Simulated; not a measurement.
# TlS: input, output and frames of a trajectory

These are results of an electronic-structure code, DFT PBE, scalar-relativistic, plane waves, PAW, not measurements. Settings: plane waves to 420 eV, k-mesh 2×2×2 (shifted by 0.5, 0.5, 0.5 steps), Fermi–Dirac smearing 0.069 eV. The mesh is coarse. Spin–orbit coupling is left out, which can shift energies with elements as heavy as these. No spin polarisation.

16 atoms, starting at 1.02 times the perfect crystal's volume (space group I4/mcm, the cell as given, not relaxed at this level); Langevin thermostat at 800 K (friction 0.05 fs⁻¹), fixed cell; 37 steps of 6 fs. The run is short and not equilibrated. The time step is on the long side.

Self-consistency was reached.

Command:
```bash
dft run input.yaml --threads 4 --pin off --max-ram 5120MiB --backend cpu --events-out ev --progress --plain --runs-dir out
```

Input:
```yaml
crystal:
  lattice:
    - [0.0, 0.0, 6.845034425]
    - [7.8375644166, 0.0, 0.0]
    - [0.0, 7.8375644166, 0.0]
  atoms:
    - { symbol: Tl, position: [0.25, 0.0, 0.5] }
    - { symbol: Tl, position: [0.75, 0.5, 0.0] }
    - { symbol: Tl, position: [0.25, 0.5, 0.0] }
    - { symbol: Tl, position: [0.75, 0.0, 0.5] }
    - { symbol: Tl, position: [0.25, 0.0, 0.0] }
    - { symbol: Tl, position: [0.75, 0.5, 0.5] }
    - { symbol: Tl, position: [0.75, 0.0, 0.0] }
    - { symbol: Tl, position: [0.25, 0.5, 0.5] }
    - { symbol: S, position: [0.0, 0.179, 0.679] }
    - { symbol: S, position: [0.5, 0.679, 0.179] }
    - { symbol: S, position: [0.0, 0.321, 0.179] }
    - { symbol: S, position: [0.5, 0.821, 0.679] }
    - { symbol: S, position: [0.5, 0.321, 0.821] }
    - { symbol: S, position: [0.0, 0.821, 0.321] }
    - { symbol: S, position: [0.5, 0.179, 0.321] }
    - { symbol: S, position: [0.0, 0.679, 0.821] }
basis:
  ecutwfc: 420
kpoints:
  mp_grid: { grid: [2, 2, 2], shift: [0.5, 0.5, 0.5] }
hamiltonian:
  xc: pbe
scf:
  occupations: { method: fermi_dirac, width: 0.0689 }
  lower_state_search: "off"
  convergence: { dr2_threshold: 1.0e-07 }
output:
  forces: true
  stress: true
md:
  timestep: 6.0
  n_steps: 37
  ensemble: nvt_langevin
  temperature: 800.0
  initial_velocities: maxwell_boltzmann
  seed: 66609
  friction: 0.05
```

Output (its end):
```
...
md step    37: t =   222.00 fs T =   716.0 K  F+E_penalty+E_count = -98771.67893629 eV  E_kin = 1.480901 eV  P_inst = 1.9348 GPa (6 SCF iters)
SCF converged after 6 iterations
Free energy (F): -98771.678936 eV
Harris-Foulkes:  -98771.678936 eV  (|F-HF|=2.60e-8)
Internal energy: -98771.675143 eV  (E = F + TS)
E sigma→0 (E₀):  -98771.677040 eV
Entropy (-TS):   -0.003793 eV (-0.237 meV/atom)
Fermi energy:    7.168146 eV
--- Per-component energies (eV) ---
  E_band       = -162.147174
  E_kinetic    = 3521.752634
  E_local      = -9200.014071  (includes V_loc(G=0)·N_el)
  E_nonlocal   = 2773.001173
  E_hartree    = 3404.643254
  E_xc         = -2611.230892
  E_vxc        = -1821.802790  (∫ρ·V_xc dr)
  E_paw        = -86130.671862  (= ΣΔE_a)
  E_vpaw       = -2244.370333  (= ΣTr[D̂ρ^β])
  E_aug_tail   = 0.000283  (compensation charges beyond the density's cutoff)
  E_ewald      = -10529.155661
  E_smearing   = -0.003793  (= −TS)
  E_closure    = -0.000000  (closes the sum)
  Σ components = -98771.678936   (vs F -98771.678936, Δ=0.00e0)
--- Forces (eV/Å), atoms counted from 1 ---
  atom   1  Tl    -0.20046354    -0.45978093    -0.62564412
  atom   2  Tl     0.07173688    -0.09494969    -0.09735986
  atom   3  Tl     0.14643237    -0.20917702    -0.43931597
  atom   4  Tl     0.44333426    -0.64135504     0.53025268
  atom   5  Tl    -0.23121766    -0.01160164    -0.09957029
  atom   6  Tl    -0.88191191    -0.04685129    -0.03634024
  atom   7  Tl     0.11464118     0.28548739     0.08843872
  atom   8  Tl    -0.16977001    -0.03199407    -0.02205584
  atom   9  S     -0.64466066     0.01171227    -0.66278705
  atom  10  S     -0.35897373     0.14622710     0.36698423
  atom  11  S     -0.14575813     0.16083934     0.22069015
  atom  12  S      0.43976481    -0.01091042    -0.17958567
  atom  13  S     -0.11158955     0.79915810     0.18513984
  atom  14  S      1.66295929    -0.26800418     0.60218435
  atom  15  S     -0.17187990     0.55676282     0.33383504
  atom  16  S      0.03735692    -0.18559789    -0.16489310
  max |Σ_I F_I| component: 3.52e-5 eV/Å
--- Stress (GPa, compression-positive) ---
        0.967036      -0.776363      -0.152294
       -0.776364       1.719168      -0.575365
       -0.152294      -0.575365       1.989505
  P = ⅓ Tr σ = 1.5586 GPa (15.586 kbar)
--- MD trajectory: 37 steps, t = 0.0 → 222.0 fs ---
  final state: T = 716.0 K   F+E_penalty+E_count = -98771.67893629 eV   E_kin = 1.480901 eV
```

Frames along the run (Å, eV/Å; dE is the potential energy from the first frame):

```xyz
16
Lattice="0.000 0.000 6.845 7.838 0.000 0.000 0.000 7.838 0.000" Properties=species:S:1:pos:R:3:forces:R:3 pbc="T T T" time_fs=0.00 dE_eV=0.0000 T_K=750
Tl    0.000    3.919    1.711    0.000    0.000    0.000
Tl    3.919    0.000    5.134    0.000    0.000    0.000
Tl    3.919    0.000    1.711    0.000    0.000    0.000
Tl    0.000    3.919    5.134    0.000    0.000    0.000
Tl    0.000    0.000    1.711    0.000    0.000    0.000
Tl    3.919    3.919    5.134    0.000    0.000    0.000
Tl    0.000    0.000    5.134    0.000    0.000    0.000
Tl    3.919    3.919    1.711    0.000    0.000    0.000
S     1.403    5.322    0.000   -0.218   -0.218    0.000
S     5.322    1.403    3.423   -0.218   -0.218    0.000
S     2.516    1.403    0.000    0.218   -0.218    0.000
S     6.435    5.322    3.423    0.218   -0.218    0.000
S     2.516    6.435    3.423    0.218    0.218    0.000
S     6.435    2.516    0.000    0.218    0.218    0.000
S     1.403    2.516    3.423   -0.218    0.218    0.000
S     5.322    6.435    0.000   -0.218    0.218    0.000
16
Lattice="0.000 0.000 6.845 7.838 0.000 0.000 0.000 7.838 0.000" Properties=species:S:1:pos:R:3:forces:R:3 pbc="T T T" time_fs=18.00 dE_eV=0.0921 T_K=625
Tl    0.008    3.903    1.704    0.021   -0.169    0.115
Tl    3.964   -0.029    5.108   -0.455   -0.004    0.004
Tl    3.938    0.055    1.728    0.017    0.056   -0.234
Tl    0.008    3.970    5.130    0.258   -0.409    0.058
Tl   -0.007   -0.023    1.687    0.048    0.065    0.102
Tl    3.916    3.960    5.150   -0.011   -0.049    0.006
Tl   -0.009   -0.016    5.170    0.066    0.109   -0.106
Tl    3.921    3.887    1.718   -0.014    0.054   -0.004
S     1.354    5.290   -0.008    0.171    0.203    0.152
S     5.326    1.398    3.520    0.036   -0.026   -0.483
S     2.620    1.443   -0.062   -0.043   -0.237    0.178
S     6.423    5.176    3.476   -0.175    0.470   -0.479
S     2.522    6.454    3.347    0.205    0.210    0.171
S     6.444    2.602   -0.046    0.072   -0.174    0.175
S     1.456    2.594    3.436   -0.244    0.017   -0.069
S     5.308    6.491   -0.054    0.047   -0.116    0.411
16
Lattice="0.000 0.000 6.845 7.838 0.000 0.000 0.000 7.838 0.000" Properties=species:S:1:pos:R:3:forces:R:3 pbc="T T T" time_fs=36.00 dE_eV=0.2994 T_K=492
Tl    0.004    3.897    1.699    0.376    0.154    0.081
Tl    3.942   -0.081    5.105   -0.411   -0.132    0.020
Tl    3.936    0.099    1.707    0.002   -0.054   -0.065
Tl   -0.003    4.007    5.143    0.609   -0.197    0.359
Tl    0.051   -0.046    1.650    0.013    0.047    0.184
Tl    3.917    3.979    5.143   -0.003   -0.048   -0.055
Tl    0.023    0.000    5.194    0.030    0.113   -0.198
Tl    3.942    3.897    1.717   -0.031    0.116    0.048
S     1.468    5.288   -0.041   -0.203    0.125    0.340
S     5.258    1.369    3.537    0.402    0.161   -0.507
S     2.756    1.534   -0.089   -0.377   -0.265    0.189
S     6.461    5.143    3.489   -0.619    0.961   -0.762
S     2.487    6.484    3.311    0.239    0.223    0.187
S     6.508    2.665   -0.042   -0.323   -0.557    0.185
S     1.439    2.730    3.479    0.182   -0.532   -0.248
S     5.290    6.485   -0.006    0.113   -0.114    0.241
16
Lattice="0.000 0.000 6.845 7.838 0.000 0.000 0.000 7.838 0.000" Properties=species:S:1:pos:R:3:forces:R:3 pbc="T T T" time_fs=54.00 dE_eV=0.2834 T_K=543
Tl   -0.043    3.872    1.704    0.456    0.063    0.460
Tl    3.900   -0.097    5.080    0.165   -0.003    0.360
Tl    3.934    0.096    1.702    0.310   -0.124   -0.066
Tl    0.011    4.049    5.153   -0.027   -0.611    0.159
Tl    0.107   -0.053    1.616   -0.090    0.056    0.144
Tl    3.898    3.983    5.165    0.120   -0.105   -0.108
Tl    0.066   -0.013    5.152   -0.072    0.170   -0.166
Tl    3.927    3.880    1.725    0.041    0.079    0.094
S     1.454    5.170   -0.024    0.237    0.625    0.585
S     5.322    1.330    3.518    0.171    0.041   -0.331
S     2.777    1.521   -0.077   -0.424   -0.247    0.082
S     6.492    5.205    3.473   -0.539    0.709   -0.529
S     2.515    6.476    3.338    0.029    0.036   -0.009
S     6.577    2.541    0.019   -0.387   -0.317   -0.359
S     1.431    2.718    3.515    0.134   -0.487   -0.363
S     5.304    6.442    0.014   -0.124    0.115    0.045
16
Lattice="0.000 0.000 6.845 7.838 0.000 0.000 0.000 7.838 0.000" Properties=species:S:1:pos:R:3:forces:R:3 pbc="T T T" time_fs=66.00 dE_eV=0.3231 T_K=554
Tl   -0.065    3.870    1.704    0.370   -0.285    0.862
Tl    3.900   -0.084    5.066    0.215    0.008    0.671
Tl    3.948    0.077    1.699    0.316    0.105   -0.468
Tl    0.006    4.057    5.177   -0.187   -0.777   -0.450
Tl    0.121   -0.049    1.596   -0.070    0.063    0.172
Tl    3.898    3.992    5.150    0.125   -0.139   -0.088
Tl    0.061   -0.021    5.144   -0.041    0.208   -0.186
Tl    3.905    3.864    1.735    0.069    0.030    0.077
S     1.428    5.096    0.052    0.592    0.926    0.279
S     5.355    1.292    3.519    0.249    0.178   -0.392
S     2.745    1.547   -0.119   -0.127   -0.570    0.306
S     6.511    5.269    3.421   -0.245    0.300   -0.066
S     2.559    6.489    3.323   -0.238   -0.205    0.034
S     6.604    2.452    0.046   -0.405   -0.110   -0.486
S     1.470    2.648    3.524   -0.336   -0.049   -0.248
S     5.317    6.391    0.012   -0.287    0.319   -0.017
16
Lattice="0.000 0.000 6.845 7.838 0.000 0.000 0.000 7.838 0.000" Properties=species:S:1:pos:R:3:forces:R:3 pbc="T T T" time_fs=84.00 dE_eV=0.4521 T_K=934
Tl   -0.058    3.894    1.711    0.098   -0.827    0.372
Tl    3.914   -0.056    5.024   -0.303   -0.116    1.570
Tl    3.952    0.031    1.701    0.076   -0.101   -1.012
Tl    0.003    4.070    5.195   -0.275   -0.612   -0.626
Tl    0.086   -0.028    1.547    0.002    0.054    0.197
Tl    3.881    3.988    5.107    0.137   -0.144    0.004
Tl    0.059   -0.061    5.107    0.018    0.206   -0.174
Tl    3.860    3.852    1.726    0.136    0.004    0.028
S     1.435    5.184    0.117    0.308    0.477   -0.201
S     5.398    1.078    3.460    0.882    1.087   -0.355
S     2.671    1.514    0.004    0.153   -0.649   -0.234
S     6.473    5.344    3.290    0.075   -0.126    0.629
S     2.599    6.462    3.324   -0.619   -0.406    0.092
S     6.543    2.379   -0.016    0.107    0.575   -0.083
S     1.448    2.554    3.528   -0.514    0.313   -0.172
S     5.282    6.369   -0.026   -0.280    0.263   -0.034
16
Lattice="0.000 0.000 6.845 7.838 0.000 0.000 0.000 7.838 0.000" Properties=species:S:1:pos:R:3:forces:R:3 pbc="T T T" time_fs=102.00 dE_eV=0.7197 T_K=794
Tl   -0.001    3.878    1.682   -0.286   -0.648    0.681
Tl    3.945   -0.070    5.035   -0.885   -0.631    1.933
Tl    3.933    0.026    1.705   -0.081   -0.265   -1.037
Tl    0.030    4.093    5.172   -0.493   -0.489   -0.335
Tl    0.068    0.010    1.503   -0.007   -0.068    0.267
Tl    3.885    4.016    5.057    0.152   -0.207    0.104
Tl    0.065   -0.083    5.078    0.008    0.160   -0.208
Tl    3.837    3.857    1.732    0.231   -0.084   -0.061
S     1.478    5.175    0.147    0.248    0.491   -0.495
S     5.350    0.995    3.459    1.502    1.643   -0.456
S     2.607    1.440    0.083    0.172   -0.429   -0.591
S     6.416    5.280    3.267    0.282   -0.112    0.600
S     2.639    6.369    3.275   -0.679   -0.244    0.546
S     6.584    2.366    0.041   -0.084    0.529   -0.367
S     1.242    2.464    3.554    0.128    0.184   -0.208
S     5.258    6.343    0.060   -0.209    0.170   -0.373
16
Lattice="0.000 0.000 6.845 7.838 0.000 0.000 0.000 7.838 0.000" Properties=species:S:1:pos:R:3:forces:R:3 pbc="T T T" time_fs=120.00 dE_eV=0.7693 T_K=994
Tl    0.045    3.894    1.690   -0.523   -0.376    0.583
Tl    3.937   -0.066    5.038   -0.260   -0.437    1.067
Tl    3.864    0.018    1.712    1.006    0.113   -0.565
Tl    0.045    4.065    5.121   -0.456   -0.738    0.233
Tl    0.072    0.032    1.453   -0.157   -0.075    0.272
Tl    3.918    4.062    5.019    0.202   -0.266    0.289
Tl    0.052   -0.119    5.076   -0.097    0.123   -0.210
Tl    3.845    3.824    1.784    0.330   -0.175   -0.270
S     1.526    5.084    0.068    0.267    0.565   -0.279
S     5.460    1.105    3.497    0.001    0.499   -0.515
S     2.606    1.395    0.065    0.035   -0.108   -0.701
S     6.418    5.253    3.415    0.302    0.049   -0.096
S     2.602    6.289    3.117   -0.502   -0.049    1.274
S     6.545    2.438    0.099   -0.099    0.382   -0.532
S     1.119    2.348    3.508    0.437    0.223   -0.104
S     5.336    6.343    0.105   -0.486    0.271   -0.448
16
Lattice="0.000 0.000 6.845 7.838 0.000 0.000 0.000 7.838 0.000" Properties=species:S:1:pos:R:3:forces:R:3 pbc="T T T" time_fs=138.00 dE_eV=1.0758 T_K=690
Tl    0.063    3.901    1.702   -0.535   -0.507    0.492
Tl    3.964   -0.067    5.038   -0.001   -0.247    0.736
Tl    3.808   -0.008    1.713    1.226    0.279   -0.406
Tl    0.073    4.069    5.057   -0.133   -1.218    0.867
Tl    0.080    0.045    1.422   -0.263   -0.006    0.259
Tl    3.966    4.062    5.001    0.182   -0.271    0.423
Tl    0.035   -0.149    5.058   -0.100    0.173   -0.185
Tl    3.893    3.786    1.816    0.296   -0.244   -0.428
S     1.526    4.999    0.026    0.570    0.721   -0.185
S     5.485    1.190    3.461   -0.489    0.008   -0.308
S     2.564    1.325    0.035    0.031    0.119   -0.712
S     6.479    5.265    3.498   -0.162    0.391   -0.705
S     2.556    6.209    3.034   -0.371    0.070    1.476
S     6.430    2.578    0.130    0.053    0.132   -0.567
S     1.123    2.256    3.503    0.302    0.513   -0.163
S     5.426    6.445    0.161   -0.607    0.086   -0.593
16
Lattice="0.000 0.000 6.845 7.838 0.000 0.000 0.000 7.838 0.000" Properties=species:S:1:pos:R:3:forces:R:3 pbc="T T T" time_fs=156.00 dE_eV=1.2930 T_K=757
Tl    0.081    3.898    1.739   -0.871   -0.827    0.452
Tl    3.983   -0.061    5.025   -0.030   -0.350    0.740
Tl    3.759   -0.047    1.703    0.697    0.011   -0.206
Tl    0.066    4.080    5.029   -0.164   -1.233    0.975
Tl    0.066    0.059    1.435   -0.259    0.049    0.111
Tl    4.017    4.057    5.019    0.123   -0.237    0.427
Tl    0.035   -0.189    5.040   -0.052    0.249   -0.049
Tl    3.955    3.745    1.835    0.172   -0.190   -0.385
S     1.500    4.923    0.064    0.896    0.903   -0.563
S     5.438    1.281    3.481   -0.428   -0.270   -0.474
S     2.611    1.375   -0.075   -0.026   -0.178   -0.131
S     6.513    5.358    3.471   -0.189    0.170   -0.575
S     2.442    6.087    3.084    0.233    0.911    0.912
S     6.263    2.682    0.188    0.513    0.070   -0.523
S     1.119    2.186    3.524    0.098    0.757   -0.162
S     5.444    6.438    0.191   -0.713    0.163   -0.549
16
Lattice="0.000 0.000 6.845 7.838 0.000 0.000 0.000 7.838 0.000" Properties=species:S:1:pos:R:3:forces:R:3 pbc="T T T" time_fs=168.00 dE_eV=1.3235 T_K=943
Tl    0.090    3.914    1.777   -1.054   -0.846    0.239
Tl    4.019   -0.043    5.007   -0.251   -0.657    1.025
Tl    3.736   -0.090    1.696    0.426    0.112   -0.128
Tl    0.047    4.076    5.045   -0.440   -1.125    0.670
Tl    0.068    0.034    1.462   -0.260    0.075   -0.058
Tl    4.070    4.058    5.025    0.008   -0.204    0.422
Tl    0.056   -0.220    5.009    0.001    0.311    0.115
Tl    3.989    3.726    1.838    0.054   -0.108   -0.346
S     1.497    4.890    0.064    0.963    0.947   -0.518
S     5.365    1.301    3.488   -0.011   -0.078   -0.839
S     2.685    1.362   -0.131   -0.359   -0.061    0.115
S     6.465    5.434    3.468    0.167   -0.244   -0.409
S     2.386    6.096    3.127    0.339    0.907    0.765
S     6.207    2.734    0.130    0.778    0.139   -0.306
S     1.094    2.167    3.504    0.028    0.870   -0.085
S     5.384    6.461    0.201   -0.389   -0.037   -0.664
16
Lattice="0.000 0.000 6.845 7.838 0.000 0.000 0.000 7.838 0.000" Properties=species:S:1:pos:R:3:forces:R:3 pbc="T T T" time_fs=186.00 dE_eV=1.3433 T_K=821
Tl    0.085    3.919    1.822   -1.006   -0.446   -0.447
Tl    4.063   -0.028    5.008   -0.201   -0.678    0.985
Tl    3.678   -0.113    1.681    0.455    0.495   -0.421
Tl    0.024    4.057    5.092   -0.779   -1.037    0.189
Tl    0.078   -0.016    1.464   -0.312    0.078   -0.054
Tl    4.162    4.054    4.991   -0.176   -0.227    0.481
Tl    0.097   -0.265    5.004    0.020    0.355    0.060
Tl    4.010    3.714    1.838   -0.027   -0.107   -0.363
S     1.558    4.844    0.026    0.565    0.747   -0.039
S     5.317    1.211    3.353    0.241    0.238   -0.732
S     2.720    1.348   -0.175   -0.619    0.075    0.171
S     6.361    5.468    3.436    0.779   -0.528   -0.210
S     2.511    6.136    3.158   -0.253    0.415    1.001
S     6.090    2.714    0.027    1.260    0.331   -0.081
S     1.089    2.189    3.416    0.021    0.641    0.275
S     5.315    6.513    0.172    0.032   -0.351   -0.814
16
Lattice="0.000 0.000 6.845 7.838 0.000 0.000 0.000 7.838 0.000" Properties=species:S:1:pos:R:3:forces:R:3 pbc="T T T" time_fs=204.00 dE_eV=1.1456 T_K=925
Tl    0.072    3.929    1.825   -0.797   -0.468   -0.370
Tl    4.083   -0.040    5.043    0.033   -0.162    0.302
Tl    3.626   -0.075    1.689    0.817    0.382   -0.736
Tl   -0.030    3.982    5.116   -0.069   -0.919    0.542
Tl    0.081   -0.032    1.503   -0.356    0.041   -0.083
Tl    4.205    4.038    5.012   -0.423   -0.175    0.320
Tl    0.099   -0.330    5.010    0.066    0.407    0.091
Tl    4.028    3.729    1.829   -0.084   -0.090   -0.228
S     1.596    4.880    0.103    0.031    0.441   -0.650
S     5.394    1.132    3.234   -0.165    0.118   -0.029
S     2.630    1.320   -0.156   -0.338    0.086   -0.107
S     6.391    5.415    3.444    0.617   -0.374   -0.351
S     2.617    6.185    3.228   -0.468    0.066    1.044
S     6.032    2.690   -0.082    1.418    0.204    0.165
S     1.180    2.194    3.342   -0.162    0.614    0.436
S     5.299    6.472    0.080   -0.121   -0.172   -0.344
16
Lattice="0.000 0.000 6.845 7.838 0.000 0.000 0.000 7.838 0.000" Properties=species:S:1:pos:R:3:forces:R:3 pbc="T T T" time_fs=222.00 dE_eV=1.2989 T_K=716
Tl    0.060    3.969    1.856   -0.200   -0.460   -0.626
Tl    4.088   -0.062    5.053    0.072   -0.095   -0.097
Tl    3.642   -0.052    1.703    0.146   -0.209   -0.439
Tl   -0.077    3.937    5.161    0.443   -0.641    0.530
Tl    0.037   -0.055    1.556   -0.231   -0.012   -0.100
Tl    4.238    4.028    5.031   -0.882   -0.047   -0.036
Tl    0.094   -0.354    5.026    0.115    0.285    0.088
Tl    4.006    3.710    1.816   -0.170   -0.032   -0.022
S     1.688    4.925    0.151   -0.645    0.012   -0.663
S     5.446    1.082    3.163   -0.359    0.146    0.367
S     2.508    1.213   -0.239   -0.146    0.161    0.221
S     6.366    5.333    3.404    0.440   -0.011   -0.180
S     2.634    6.105    3.368   -0.112    0.799    0.185
S     5.932    2.772   -0.151    1.663   -0.268    0.602
S     1.156    2.195    3.376   -0.172    0.557    0.334
S     5.269    6.452    0.060    0.037   -0.186   -0.165
```

Wall time of the runs with 16 atoms in the input: PBE single point, 3.3 s; PBE dynamics run, 1.7 min. They ran on 4 threads (processor not recorded). The times give a sense of scale, and aren't a controlled comparison. The program was a development build.
